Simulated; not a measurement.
Input and command of a calculation (plane waves; scalar-relativistic PAW potentials unless the input names others):

```yaml
crystal:
  lattice:
    - [7.0, 0.0, 0.0]
    - [0.0, 6.51, 0.0]
    - [0.0, 0.0, 3.05720895]
  atoms:
    - { symbol: Cd, position: [0.4583107566, 0.5, 0.0], spin: 0.5 }
    - { symbol: S, position: [0.5416892434, 0.5, 0.5], spin: 0.5 }
basis:
  ecutwfc: 420
kpoints:
  mp_grid: { grid: [1, 1, 16] }
hamiltonian:
  xc: pbe
scf:
  occupations: { method: gaussian, width: 0.05 }
  max_iter: 100
output:
  forces: true
  eigenvalues: true
  stress: true
magnetization:
  spin_polarized: true
```

```bash
dft run input.yaml --threads 2 --pin off --max-ram 5120MiB --backend cpu --events-out ev --progress --plain --runs-dir out
```

Abridged log:
```
Pseudopotentials: kind: paw
Pseudopotential: Cd, paw, valence charge 20, recommended cutoff 420 eV (normal)
Pseudopotential: S, paw, valence charge 6, recommended cutoff 420 eV (normal)
Functional definition: PBE
Crystal: 2 atoms, lattice volume = 139.317 Å³
Basis set: ecut = 420 eV, 2685 PW (Γ), exchange–correlation on 96×90×48 points (8 copies of the dense FFT grid, shifted against one another)
Bands: 18, of which v1, the nominal top of the filled ones, is band 13 counted from 1 (12 counted from 0)
Symmetry: 4 space group operations
Space group: Pmm2 (ITA 25), of the structure as read, at distance tolerance 5.2e-5 Å
Magnetic group: BNS 25.57 (UNI 155), of the structure as read, at distance tolerance 5.2e-5 Å
k-points: 9 of 16
Initial density: superposition of atomic densities (neutral atoms: chi_scale 0, normalization atom)
Starting moments: Σ|m| = 1 μB on 2 of 2 sites
Initial wavefunctions: pseudopotential atomic-orbital guess
Functional: x = pbe(κ = 0.804, μ = 0.21951497), c = pbe(β = 0.06672455)
SCF iter   1: F=—  HF=-9140.392567 eV  |F-HF|=—  |Δ(HF+E_count)|=         —  Δρ=3.28e-2 (↑3.28e-2 ↓2.84e-2) dr2=5.86e0  dr2_m=2.94e-1  M=0.000 μB ∫|m|=0.067 μB  β_m=0.30  ethr=3.10e-3  ⟨swp⟩=6.3  Hψ=1948  notcnv=0
spin=Collinear: Resta preconditioning applied to the charge; magnetization (m = ρ↑ − ρ↓) channel mixes plain (no charge-response kernel on spin).
SCF iter   2: F=—  HF=-9138.756306 eV  |F-HF|=—  |Δ(HF+E_count)|=    1.64e0  Δρ=1.62e-2 (↑1.61e-2 ↓1.62e-2) dr2=9.83e-1  dr2_m=1.46e-1  M=0.000 μB ∫|m|=0.054 μB  β_m=0.30  ethr=3.10e-3  ⟨swp⟩=3.0  Hψ=757  notcnv=0  defer=18
SCF iter   3: F=—  HF=-9138.463457 eV  |F-HF|=—  |Δ(HF+E_count)|=   2.93e-1  Δρ=9.54e-3 (↑8.14e-3 ↓9.54e-3) dr2=7.12e-2  dr2_m=7.33e-2  M=0.000 μB ∫|m|=0.043 μB  β_m=0.30  ethr=3.10e-3  ⟨swp⟩=2.8  Hψ=668  notcnv=0  defer=18
SCF iter   4: F=—  HF=-9138.462490 eV  |F-HF|=—  |Δ(HF+E_count)|=   9.67e-4  Δρ=5.68e-3 (↑5.62e-3 ↓5.68e-3) dr2=7.41e-3  dr2_m=3.69e-2  M=0.000 μB ∫|m|=0.033 μB  β_m=0.30  ethr=2.74e-4  ⟨swp⟩=2.9  Hψ=627  notcnv=0  defer=18
SCF iter   5: F=—  HF=-9138.469052 eV  |F-HF|=—  |Δ(HF+E_count)|=   6.56e-3  Δρ=3.90e-3 (↑3.86e-3 ↓3.90e-3) dr2=1.35e-3  dr2_m=1.86e-2  M=0.000 μB ∫|m|=0.025 μB  β_m=0.30  ethr=2.85e-5  ⟨swp⟩=2.1  Hψ=465  notcnv=0  defer=18
SCF iter   6: F=—  HF=-9138.472255 eV  |F-HF|=—  |Δ(HF+E_count)|=   3.20e-3  Δρ=2.72e-3 (↑2.72e-3 ↓2.71e-3) dr2=6.12e-5  dr2_m=9.40e-3  M=0.000 μB ∫|m|=0.020 μB  β_m=0.30  ethr=5.18e-6  ⟨swp⟩=2.0  Hψ=465  notcnv=0  defer=18
SCF iter   7: F=—  HF=-9138.473738 eV  |F-HF|=—  |Δ(HF+E_count)|=   1.48e-3  Δρ=1.94e-3 (↑1.93e-3 ↓1.94e-3) dr2=2.59e-6  dr2_m=4.77e-3  M=0.000 μB ∫|m|=0.015 μB  β_m=0.30  ethr=2.35e-7  ⟨swp⟩=2.1  Hψ=490  notcnv=0  defer=18
Mixer restart at iter 7: flushing history
spin-set hold released at iteration 7 (site moments contracting): the magnetisation degrees of freedom join the quasi-Newton model from the next iteration; the mixer history was flushed
SCF iter   8: F=—  HF=-9138.474499 eV  |F-HF|=—  |Δ(HF+E_count)|=   7.60e-4  Δρ=1.38e-3 (↑1.38e-3 ↓1.38e-3) dr2=1.14e-6  dr2_m=2.43e-3  M=0.000 μB ∫|m|=0.012 μB  β_m=0.65  ethr=9.95e-9  ⟨swp⟩=3.4  Hψ=624  notcnv=0  defer=18
SCF iter   9: F=—  HF=-9138.475313 eV  |F-HF|=—  |Δ(HF+E_count)|=   8.14e-4  Δρ=4.30e-5 (↑4.30e-5 ↓3.93e-5) dr2=2.70e-7  dr2_m=2.11e-6  M=0.000 μB ∫|m|=0.002 μB  β_m=0.82  ethr=4.38e-9  ⟨swp⟩=3.8  Hψ=740  notcnv=0  defer=18
SCF iter  10: F=—  HF=-9138.475327 eV  |F-HF|=—  |Δ(HF+E_count)|=   1.44e-5  Δρ=1.76e-5 (↑1.55e-5 ↓1.76e-5) dr2=3.04e-7  dr2_m=3.04e-7  M=0.000 μB ∫|m|=0.001 μB  β_m=0.91  ethr=3.85e-10  ⟨swp⟩=12.9  Hψ=1932  notcnv=0
SCF iter  11: F=—  HF=-9138.475328 eV  |F-HF|=—  |Δ(HF+E_count)|=   7.21e-7  Δρ=1.01e-5 (↑1.01e-5 ↓8.58e-6) dr2=6.43e-7  dr2_m=2.02e-8  M=0.000 μB ∫|m|=0.000 μB  β_m=0.73  ethr=1.04e-9  ⟨swp⟩=2.5  Hψ=554  notcnv=0
SCF iter  12: F=—  HF=-9138.475328 eV  |F-HF|=—  |Δ(HF+E_count)|=   1.52e-7  Δρ=6.56e-7 (↑6.07e-7 ↓6.56e-7) dr2=1.07e-9  dr2_m=3.12e-10  M=0.000 μB ∫|m|=0.000 μB  β_m=0.70  ethr=3.85e-10  ⟨swp⟩=4.1  Hψ=1420  notcnv=0
SCF iter  13: F=—  HF=-9138.475328 eV  |F-HF|=—  |Δ(HF+E_count)|=  2.00e-10  Δρ=2.98e-7 (↑2.87e-7 ↓2.98e-7) dr2=8.16e-11  dr2_m=9.22e-11  M=0.000 μB ∫|m|=0.000 μB  β_m=0.77  ethr=4.12e-12  ⟨swp⟩=3.0  Hψ=783  notcnv=0
SCF iter  14: F=-9138.475328 eV  HF=-9138.475328 eV  |F-HF|=1.46e-11  |Δ(HF+E_count)|=  1.73e-10  Δρ=9.64e-8 (↑9.64e-8 ↓9.18e-8) dr2=6.65e-12  dr2_m=9.67e-12  M=0.000 μB ∫|m|=0.000 μB  ethr=1.00e-12  ⟨swp⟩=2.5  Hψ=626  notcnv=0
SCF 1 converged in 14 iterations: F = -9138.475328 eV  dr2 = 6.65e-12
WARN: the starting moments were not kept: the SCF closed with an absolute magnetisation of 2.7e-6 μB, where they sum to 1 μB in size (2 sites). That is at most 0.1 of that sum. Measured as dr2_m measures the in/out step, that magnetisation stands 1.0e-12 eV from none, at or under the dr2_threshold of 1.0e-7 eV: it is no larger than a step whose dr2_m would equal this threshold. The system may hold no moment; this SCF shows only that its start led to no more than that. To try another start: raise the starting moments (crystal.atoms[].spin, magnetization.per_species, magnetization.initial_magnet ...
SCF converged after 14 iterations
Magnetization: 0.0000 μB (13.0000 up, 13.0000 down)
Absolute magnetization: 0.0000 μB (∫|ρ↑−ρ↓|, with the PAW one-centre terms)
Spin contamination: 0.0000 ħ² per cell (⟨S²⟩ above its minimum at these occupations)
Per-site moments (μB) at R_I (Å): [(-3.83013558e-8, 0.67494861), (-1.56637367e-7, 0.67494861)]
Free energy (F): -9138.475328 eV
Harris-Foulkes:  -9138.475328 eV  (|F-HF|=1.46e-11)
Internal energy: -9138.475328 eV  (E = F + TS)
E sigma→0 (E₀):  -9138.475328 eV
Fermi energy:    2.064557 eV
--- Forces (eV/Å), atoms counted from 1 ---
  atom   1  Cd   -26.28069248     0.00000000     0.00000000
  atom   2  S     26.28068182     0.00000000     0.00000000
--- Stress (GPa, compression-positive) ---
       17.847292       0.000000       0.000000
        0.000000       0.256963       0.000000
        0.000000       0.000000     144.744753
  P = ⅓ Tr σ = 54.2830 GPa (542.830 kbar)
```

The run was meant for a cell not far from equilibrium. What should be changed?

The fault is a lattice far too small (lattice vectors times 0.700). Setting it back cures it. The run converged all the same, with an energy at zero smearing 8.9 eV/atom above the reference's, pressure 54.28 GPa (averaged over a cell that holds vacuum), largest force 26.281 eV/Å, gap on the mesh 1.12 eV, so convergence alone doesn't show that an input is right. A reference run of the cell with lattice vectors 10.0000 0.0000 0.0000; 0.0000 9.3000 0.0000; 0.0000 0.0000 4.3674 Å and the atoms in their places converged, and the end of its own relaxation has pressure 0.00 GPa (averaged over a cell that holds vacuum), largest force 0.000 eV/Å, gap on the mesh 1.99 eV.

Time: 5.3 s on 2 threads of Arm Neoverse V2 (shared host), peak memory 0.42 GiB.